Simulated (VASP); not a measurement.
The system is SrAlSi.

```xyz
3
Lattice="4.2498 0.0000 0.0000 -2.1249 3.6804 0.0000 0.0000 0.0000 4.7795" Properties=species:S:1:pos:R:3 pbc="T T T"
Sr    0.0000    0.0000    0.0000
Al    2.1249    1.2268    2.3897
Si    0.0000    2.4536    2.3897
```

Measurements of this composition are mostly on another form, of space group No. 191.

```yaml
Program: VASP 6.6.1
Task: relaxation of cell and atoms
Functional: PBEsol
Potentials_or_basis: VASP PAW PBE potentials, release 64 (Sr_sv, Al, Si)
Cutoff: 600 eV
k_mesh: 12 × 12 × 10
Occupations: gaussian, width 0.1 eV
Spin: no spin polarisation
```

At the start: pressure -1.2 GPa; volume 24.92 Å³/atom.

Problem. How do energy, volume and symmetry change on relaxing?

Solution. Over 5 steps the energy falls by 4.8 meV/atom and the volume is 24.15 Å³/atom (-3.1 %); space group P-6m2 (No. 187, to 0.05 Å).

Step by step:
```
step  energy change (eV)  largest force (eV/Å)  pressure (GPa)  volume (Å³)
   1              0.0000                0.0000           -1.22        74.76
   2             -0.0106                0.0000            0.17        72.72
   3             -0.0107                0.0000            0.30        72.54
   4             -0.0141                0.0000            0.08        72.48
   5             -0.0144                0.0000           -0.01        72.45
```

Final structure:
```
CELL_PARAMETERS angstrom
4.24492 0.00000 0.00000
-2.12246 3.67621 0.00000
0.00000 0.00000 4.64258
ATOMIC_POSITIONS crystal
Sr 0.00000 0.00000 0.00000
Al 0.66667 0.33333 0.50000
Si 0.33333 0.66667 0.50000
```

Caveat: the PAW data sets were made with another functional, which shifts forces and pressure a little.

Cost: the PBEsol cell relaxation behind this (3 atoms in its input) needed 6.3 min of wall time on one MPI rank of Intel Xeon Platinum 8259CL (Skylake/Cascade Lake). The command was `mpirun -np 1 vasp_std > vasp.out`. The host was shared, so the time is rough.
